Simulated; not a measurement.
**AlRh: what symmetry allows forces and stress to be**

```xyz
2
Lattice="2.9773 0.0000 0.0000 0.0000 2.9773 0.0000 0.0000 0.0000 2.9773" Properties=species:S:1:pos:R:3 pbc="T T T"
Al    0.0000    0.0000    0.0000
Rh    1.4887    1.4887    1.7137
```

Level of theory: DFT PBE, scalar-relativistic, plane waves, PAW.

Cutoff 420 eV; k points 12×12×12 on the computed 2-atom cell (Γ-centred); Gaussian smearing, width 0.10 eV; no spin polarisation.

This distorted cell has space group P4mm, with 8 operations.

Task: Without a calculation: in which directions can each atom feel a force?

Result: A force must be left unchanged by every operation that keeps its atom in place, so it lies in the space that those operations leave fixed. Atoms that the group maps onto each other feel forces of one size.
```tsv
atom	site symmetry	operations at the site	equivalent to atom	allowed force (Cartesian)
Al1	4mm	8	1	along (0.00, 0.00, 1.00)
Rh2	4mm	8	2	along (0.00, 0.00, 1.00)
```

That leaves 2 independent force components of 6, tied by 1 condition that the forces sum to zero, so 1 remains. A relaxation in this cell that keeps the symmetry moves the atoms in these directions alone.

Task: And the stress tensor?

Result: It must be invariant under the point group, which leaves 2 independent components: yz, xz, xy vanish; xx = yy.

Task: Do the computed values obey this?

Result: Yes. Forces (eV/Å):
```
Al1  0.000  0.000  1.495
Rh2  0.000  0.000 -1.495
```

Stress (GPa, compression positive, xx yy zz yz xz xy): 9.57 9.57 6.94 0.00 0.00 0.00. The program imposes the same operations on density, forces and stress, so this confirms the analysis and is no independent test of the calculation.

The PBE single point behind this (2 atoms in its input) needed 5.2 s of wall time on one thread (processor not recorded). The program was a development build.
